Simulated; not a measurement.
SrHfO$_{3}$: a fit and a missing row

SrHfO$_{3}$, Pm-3m, a = 4.150 Å. The structure is a COD entry; whether it is the stable form wasn't checked. The program: PBE, PAW, 420 eV, Γ-centred 6×6×6 mesh on 5 atoms, Gaussian smearing 0.02 eV; no spin polarisation. Symmetry fixes shape and atoms, so the cell is only scaled; pressure is positive in compression.

```tsv
V (Å³/atom)	P (GPa)
12.582	26.75
13.011	18.37
13.440	11.24
13.869	5.18
14.298	0.01
14.727	-4.39
15.156	-8.14
15.728	?
```

Q: Take V0 = 14.298 Å³/atom, count pressures from its P0 = 0.01 GPa, fit the third-order Birch–Murnaghan form to the other rows, and predict the missing pressure.

A: With the Eulerian strain f = ½[(V0/V)^(2/3) − 1] and y = (P − P0)/[3f(1 + 2f)^(5/2)], the form is the line y = B0 + 1.5 B0 (B0′ − 4) f. Rows (f, y): 0.04449, 161.9; 0.03245, 161.2; 0.02106, 160.3; 0.01026, 159.6; -0.00976, 157.9; -0.01905, 157.2. Means f = 0.01324, y = 159.68; Σ(Δf)² = 0.002987, ΣΔfΔy = 0.2247; the slope is their ratio. y = 158.7 + 75.21 f GPa, so B0 = 158.7 GPa and B0′ = 4 + 2 × (75.21)/(3 × 158.7) = 4.32. At V = 15.728, f = -0.03079, y = 156.38 and P = -12.31 GPa. The run gave -12.30 GPa, so the fit is 0.01 GPa too low, within the rms miss on the fitted rows (0.01 GPa). The form still works here, 22 % of the fitted range beyond its end.

Spin–orbit coupling is left out, which can shift energies with elements as heavy as these.

Symmetry holds off the tilts and polar distortions that many cubic perovskites undergo.

Wall time of the runs with 5 atoms in the input, where recorded: PBE single point (7 runs), 3.2 to 4.9 s each; PBE cell relaxation, 32 s. They ran on one thread of Intel Xeon Platinum 8259CL (Skylake/Cascade Lake). Launch command: `dft run input.yaml --threads 1 --pin off --max-ram 2560MiB --backend cpu --events-out ev --progress --plain --runs-dir out`. The times give a sense of scale, and aren't a controlled comparison. The hosts were shared, and the program was a development build.
